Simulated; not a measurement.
## ScCuO2: reading a single point

```
Cu Sc O
1.0
     3.29432    0.00000    0.00000
    -1.64716    2.85297    0.00000
     0.00000    0.00000   11.61476
Cu Sc O
2 2 4
Direct
  0.33330 0.66670 0.25000
  0.66660 0.33330 0.75000
  0.00000 0.00000 0.00000
  0.00000 0.00000 0.50000
  0.33330 0.66670 0.08994
  0.66660 0.33330 0.58994
  0.33330 0.66670 0.41006
  0.66670 0.33340 0.91006
```

The numbers come from plane-wave PAW DFT: r2SCAN, with U_eff = 4.08 eV on Cu d (all-electron-ortho-atomic projectors), collinear spin, 500 eV, 8×8×2 Γ-centred k points, gaussian occupations (width 0.1371 eV). Nothing was relaxed.

The state carries no moments; the state need not be the lowest.

Charges: Bader charges in e: Sc +2.12, Cu +0.57, O -1.34. In the mean Sc gives up most and O takes most.
Stress: The pressure is -8.5 GPa (compression positive), so with the atoms held at these fractions the cell would first shrink.
Forces: The largest is on O8 (and as large on other atoms): 0.53 eV/Å, components (0.00, 0.00, 0.53). It makes 180° with the line to a nearest neighbour, Cu2 at 1.86 Å, pointing away from it.
Electronic structure: The gap is 3.14 eV, indirect or between spins (the least direct gap found is 3.26 eV).

Origin: a database entry at a rescaled volume. Caveats: the input typed no starting moments.

The run behind this (8 atoms in its input) needed 2.3 min (wall time) on one thread (processor not recorded). Command: `dft run input.yaml --threads 1 --pin off --max-ram 2560MiB --backend cpu --events-out ev --progress --plain --runs-dir out`. The program was a development build.
